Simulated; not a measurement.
Here is a calculation.

File input.yaml:

```yaml
crystal:
  lattice:
    - [3.67, 0.0, 0.0]
    - [0.0, 3.67, 0.0]
    - [0.0, 0.0, 3.67]
  atoms:
    - { symbol: Ta, position: [0.0, 0.0, 0.0] }
    - { symbol: Co, position: [0.5, 0.5, 0.0], spin: 2.0 }
    - { symbol: Co, position: [0.5, 0.0, 0.5], spin: 2.0 }
    - { symbol: Co, position: [0.0, 0.5, 0.5], spin: 2.0 }
hamiltonian:
  xc: pbesol
  pseudopotentials: { kind: paw }
magnetization:
  spin_polarized: true
  initial_magnetization: 6.0
  spin_locking: { lock_magnetization: hard }
kpoints:
  mp_grid: { grid: [6, 6, 6] }
scf:
  occupations: { method: fermi_dirac, width: 0.05 }
  lower_state_search: "off"
output:
  forces: true
  stress: true
  eigenvalues: true
```

Potentials or basis: built-in PAW.

Run with:

```bash
$ dft run input.yaml --threads 2 --pin off --max-ram 5632MiB --backend cpu --events-out ev --progress --plain --runs-dir out
```

What does it give for the pressure?

6.9 GPa.

Caveat: the total moment is fixed, so each spin has its own Fermi level; the PAW data sets come from PBE, with cores solved anew for the run's functional, which leaves a small shift of forces and pressure; the thresholds are loose for stress. Spin-orbit coupling is left out, which matters for the levels of Ta.

The PBEsol single point behind this (4 atoms in its input) took 1.6 s on 2 threads of Intel Xeon 6975P-C (Granite Rapids), with a peak memory of 0.38 GiB. The host was shared with other jobs. The program was a development build.
